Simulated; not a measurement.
# MnGa₄: experiment and calculation

**Measured values to compare with.**

“Antiferromagnetic ground state in the MnGa4 intermetallic compound”, 2018, arxiv:1802.03256 reports, for a powder of MnGa4 at 300 K: lattice constant a 5.59618 ± 0.00006 Å.

The runs below are set against these values where they give the same quantity.

The calculation used DFT PBE, scalar-relativistic, plane waves, PAW.

Cutoff 420 eV; k points 10×10×10 on the computed 5-atom cell (Γ-centred); Gaussian smearing, width 0.10 eV; collinear spin from starting moments 0.74 0 0 0 0 μB.

Relaxed structure, symmetry kept:

```
Mn Ga
1.0
    -2.79814    2.79814    2.79814
     2.79814   -2.79814    2.79814
     2.79814    2.79814   -2.79814
Mn Ga
1 4
Direct
  0.00000 0.00000 0.00000
  0.00000 0.00000 0.50000
  0.00000 0.50000 0.00000
  0.50000 0.00000 0.00000
  0.50000 0.50000 0.50000
```

```
Space group                                                       : Im-3m (No. 229)
Volume per atom                                                   : 17.53 Å³
Formation energy from the elements' standard states (uncorrected) : -0.164 eV/atom
Kohn–Sham band gap                                                : none (metal)
Density of states at the Fermi level                              : 1.91 states/eV per cell
Löwdin character within 0.5 eV of the Fermi level                 : Mn 3d 50 %, Ga 4p 45 %
Bader charges (e)                                                 : Mn (1 in the cell) -0.09, Ga (4 in the cell) 0.02
Total moment                                                      : 0.61 μB per cell
Site moments (μB; atoms counted from 1 over the whole cell)       : Mn (atom 1) 0.67
```

Only parallel moments were tried here.

Only this magnetic start was tried.

A measured lattice constant a of MnGa4 is 5.59618 Å (300 K; powder; the paper above); the calculated 5.596 Å misses it by 0.0 %. The calculation is for 0 K without zero-point motion.

Time and hardware: 3 timed runs behind this (inputs of 4 to 29 atoms) needed 28 s to 2.1 min of wall time each, on 1 to 10 threads of Intel Xeon Platinum 8259CL (Skylake/Cascade Lake) or Intel Xeon at 2.7 GHz (where recorded). Launch command of the longest: `dft run input.yaml --threads 1 --pin off --max-ram 2560MiB --backend cpu --events-out ev --progress --plain --runs-dir out`. Some hosts were shared, so the times are rough. The program was a development build.
